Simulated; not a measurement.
Runs of the program on CuPt. Symmetry: R-3m, No. 166, trigonal system. The conventional cell has a = 2.725 Å, b = 2.725 Å, c = 12.733 Å, α = 90.00°, β = 90.00°, γ = 120.00°. Pt (site symmetry -3m) has 6 Cu at 2.64 Å and 6 Pt at 2.72 Å as nearest neighbours. Cu (site symmetry -3m) has 6 Pt at 2.64 Å and 6 Cu at 2.72 Å as nearest neighbours. The cell comes from a database or a generator and needn't be the stable form of this composition.

```tsv
task	level	spin	k mesh	cutoff (eV)	atoms under strain	points for each segment of the path	gap on the mesh (eV)	pressure (GPa)	V0 of scaled cells (Å³/atom)	B0 (GPa)
elastic constants	PBEsol	off	10 × 10 × 10	420	clamped	-	none	(a)	-	-
equation of state	r2SCAN	off	11 × 11 × 11	500	-	-	-	-	13.62	217
equation of state	LDA	off	11 × 11 × 11	420	-	-	-	-	13.07	(b)
band structure	PBEsol	SOC, no magnetisation	11 × 11 × 11	420	-	14	none	-4.2	-	-
```

Alike in all rows: potentials or basis built-in PAW; cell as given; smearing fermi-dirac 0.05 eV.

Task: Estimate the missing entries.

Result: (a) -3.9; (b) 249.

Caveats: the PAW data sets come from PBE, with cores solved anew for the run's functional, which leaves a small shift of forces and pressure (some runs); the cell was scaled at fixed shape and fractional positions, which overstates the stiffness of a crystal with free parameters, most of all of layers and chains (some runs); the cell is more than 3 GPa from zero pressure, which shifts response properties (some runs); elastic constants of metals need much finer meshes, so these are rough (some runs); the PAW data sets were made with another functional, which shifts forces and pressure a little (some runs).

A k mesh can miss the band edges, and rows without SOC leave out spin-orbit coupling on Pt.

A gap of «none» marks a metal or a gap under the smearing width.

Wall time of the runs with 2 atoms in the input: PBEsol elastic-constant run, 28 s on 2 threads; PBEsol band structure with spin-orbit coupling, 39 s on 2 threads; r2SCAN equation of state, 39 s on 2 threads; LDA equation of state, 44 s on one thread. They ran on Arm Neoverse V2 or Intel Xeon at 2.3 GHz. The times give a sense of scale, and aren't a controlled comparison. The hosts were shared, and the program was a development build.
